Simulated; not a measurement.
A plane-wave DFT run (scalar-relativistic PAW potentials unless the input names others): input and command.

```yaml
crystal:
  lattice:
    - [0.0, 2.65504231, 3.7542298263]
    - [2.65504231, 0.0, 3.7542298263]
    - [2.65504231, 2.65504231, 0.0]
  atoms:
    - { symbol: In, position: [0.0, 0.0, 0.0] }
    - { symbol: P, position: [0.75, 0.75, 0.75] }
basis:
  ecutwfc: 420
kpoints:
  mp_grid: { grid: [12, 12, 12] }
hamiltonian:
  xc: scan0x
scf:
  occupations: { method: gaussian, width: 0.05 }
  max_iter: 50
output:
  forces: true
  eigenvalues: true
  stress: true
```

```bash
dft run input.yaml --threads 1 --pin off --max-ram 2560MiB --backend cpu --events-out ev --progress --plain --runs-dir out
```

Task: Will this input run?

Result: The program refuses it, because of an unknown functional (hamiltonian.xc: "pbe" → "scan0x"). With the sound run's settings it is accepted.

Abridged log:
```
Error: YAML parse error: error: line 14 column 7: hamiltonian.xc: unknown variant `scan0x`, expected one of `lda`, `lda-pw`, `pw92`, `pbe`, `pbesol`, `rpbe`, `revpbe`, `blyp`, `pbe0`, `revpbe0`, `b3lyp`, `b3lyp5`, `hse06`, `wpbeh`, `hiss`, `lc_wpbe`, `cam_b3lyp`, `hf`, `r2scan`, `r2scanh`, `r2scan0`, `r2scan50`
  --> <input>:14:7
   |
12 |   mp_grid: { grid: [12, 12, 12] }
13 | hamiltonian:
14 |   xc: scan0x
   |       ^ hamiltonian.xc: unknown variant `scan0x`, expected one of `lda`, `lda-pw`, `pw92`, `pbe`, `pbesol`, `rpbe`, `revpbe`, `blyp`, `pbe0`, `revpbe0`, `b3lyp`, `b3lyp5`, `hse06`, `wpbeh`, `hiss`, `lc_wpbe`, `cam_b3lyp`, `hf`, `r2scan`, `r2scanh`, `r2scan0`, `r2scan50`
15 | scf:
16 |   occupations: { method: gaussian, width: 0.05 }
   |
```